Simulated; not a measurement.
## Rb-85 NMR of the central transition in Rb4CdCl6

Cell: a computed structure from the Materials Project (it need not be an observed phase), taken as it stands.

Space group R-3c:H (No. 167); a = 12.5006, c = 15.6132 Å, γ = 120.00°.

```csv
site,Wyckoff,site symmetry,x,y,z
Rb1,6a,32,0.0000,0.0000,0.7500
Rb3,18e,.2,0.6667,0.7097,0.5833
Cd,6b,-3.,0.0000,0.0000,0.5000
Cl,36f,1,0.5089,0.1457,0.4322
```

One atom of each set is listed; the run and its k-mesh use a cell of 22 atoms with edges of 8.90, 8.90, 8.90 Å.

Level of theory: DFT, PBE, plane waves and PAW, scalar-relativistic, 420 eV cutoff, Γ-centred 3×3×3 k-points, Fermi–Dirac smearing 0.02 eV.

Rb-85 has I = 5/2 and Q = 276.0 mb (Pyykkö 2018); at 18.8 T its Larmor frequency is ν₀ = 77.6 MHz. Only the quadrupole interaction is simulated: positions count from each site's isotropic chemical shift, and shift anisotropy, dipolar and J coupling are left out.

The Rb sites: Rb1 (2 atoms; 6 Cl at 3.21 Å); Rb3 (6 atoms; 8 Cl at 3.34–3.49 Å).

Fitted components of the simulated spectrum:

```tsv
component	|C_Q| (MHz)	η
A	19.1	0.10
B	37.1	0.00
```

**Question.** Which site most likely gives which component?

**Answer.** By the calculation, A is Rb3, B is Rb1. An axis of threefold or higher order runs through Rb1, so V_zz lies along it and η is zero. Like point charges on the first shell alone (each adding as 1/d³) would give the same order.

Without spin–orbit coupling (the program notes it for Rb) the gradients can shift by some per cent, and by up to a factor of two, as the program warns.

Timing: the run behind this (22 atoms in its input) took 42 s of wall time on one thread of Arm Neoverse V2. Command: `dft run input.yaml --threads 1 --pin off --max-ram 2560MiB --backend cpu --events-out ev --progress --plain --runs-dir out`. The host was shared, so the time is rough. The program was a development build.
